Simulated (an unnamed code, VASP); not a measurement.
**One calculation of LiTaO3, two programs**

```
CELL_PARAMETERS angstrom
2.57700 1.48783 4.77811
-2.57700 1.48783 4.77811
0.00000 -2.97566 4.77811
ATOMIC_POSITIONS crystal
Ta 0.49910 0.49910 0.49910
Ta 0.99910 0.99910 0.99910
O 0.13630 0.77357 0.38073
O 0.77357 0.38073 0.13630
O 0.38073 0.13630 0.77357
O 0.88073 0.27357 0.63630
O 0.63630 0.88073 0.27357
O 0.27357 0.63630 0.88073
Li 0.21920 0.21920 0.21920
Li 0.71920 0.71920 0.71920
```

Change from the starting cell: strain = 0.04.

Alike in both runs: task relaxation of the atoms; functional PBE; k mesh 5 × 5 × 5; occupations fermi-dirac, width 0.05 eV; no spin polarisation.

|  | VASP | unnamed code |
| --- | --- | --- |
| version | VASP 6.6.1 | unnamed code |
| potentials or method | VASP PAW PBE potentials, release 64 (Ta_pv, O, Li_sv) | unnamed-code PAW |
| plane-wave cutoff (eV) | 520 | 420 |
| valence electrons in the cell | 64 | 68 |

VASP gave:

| Quantity | Value |
| --- | --- |
| gap on the k mesh at the Fermi level, each at its own relaxed structure (eV) | 3.67 |
| energy change over the relaxation (meV/atom) | -1 |

Q: Which values does the unnamed code return?

A: gap on the k mesh at the Fermi level, each at its own relaxed structure (eV): 3.77; energy change over the relaxation (meV/atom): -1.

The two sets of potentials don't hold the same shells in valence.

Caveats: spin-orbit coupling is left out, which moves the levels of the heavy elements; an odd mesh through Γ misses points on the zone boundary, where band edges often lie (VASP); odd divisions of the mesh miss points on the zone boundary, where band edges often lie, so the gap on the mesh can be too wide (unnamed code).

How long it took:

- unnamed code: 14 s of wall time on 4 threads of an Arm Neoverse V2, started by `dft run input.yaml --threads 4 --pin off --max-ram 11264MiB --backend cpu --events-out ev --progress --plain --runs-dir out`.

Each run was timed once on a host shared with other jobs, which can slow it. The unnamed code's time covers its whole relaxation, of 7 steps. The unnamed code was a development build. These times show the scale of the cost.
